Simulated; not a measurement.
**Random displacements in GaN**

Method: DFT r2SCAN, scalar-relativistic, plane waves, PAW. Settings: plane waves to 500 eV, k-mesh 12×12×6 (Γ-centred), Gaussian smearing 0.05 eV. No spin polarisation. Energies are free energies at this smearing, counted from the undisturbed cell; pressure is positive in compression.

Reference structure (as given, not relaxed at this level):

```
Ga N
1.0
     3.18000    0.00000    0.00000
    -1.59000    2.75396    0.00000
     0.00000    0.00000    5.16600
Ga N
2 2
Direct
  0.33333 0.66667 0.00000
  0.66667 0.33333 0.50000
  0.33333 0.66667 0.37500
  0.66667 0.33333 0.87500
```

The atoms are displaced (Å, in the unstrained cell):

| atom | ux | uy | uz |
| --- | --- | --- | --- |
| Ga1 | 0.066 | 0.353 | -0.489 |
| Ga2 | 0.048 | -0.204 | 0.268 |
| N3 | -0.222 | 0.068 | 0.190 |
| N4 | 0.108 | -0.217 | 0.031 |

Strain (Voigt, engineering shear): (-0.0181, -0.0072, -0.0112, 0.0151, -0.0642, 0.0202).

Question: What are the energy change, the stress and the forces?

Answer: ΔE = 3601.7 meV/atom; stress (xx, yy, zz, yz, xz, xy; compression positive) (0.26, 276.69, 60.13, -24.85, 0.59, 15.28) GPa; gap on the mesh 0.46 eV.
```
atom Fx (eV/Å) Fy Fz
 Ga1      -2.73  -57.40   10.56
 Ga2      -0.49    5.88  -11.71
  N3       0.63   -3.96   -0.17
  N4       2.59   55.47    1.31
```

Cost: 1 run of about 0.83 core-minutes, on Intel Xeon 6975P-C (Granite Rapids) (shared hosts).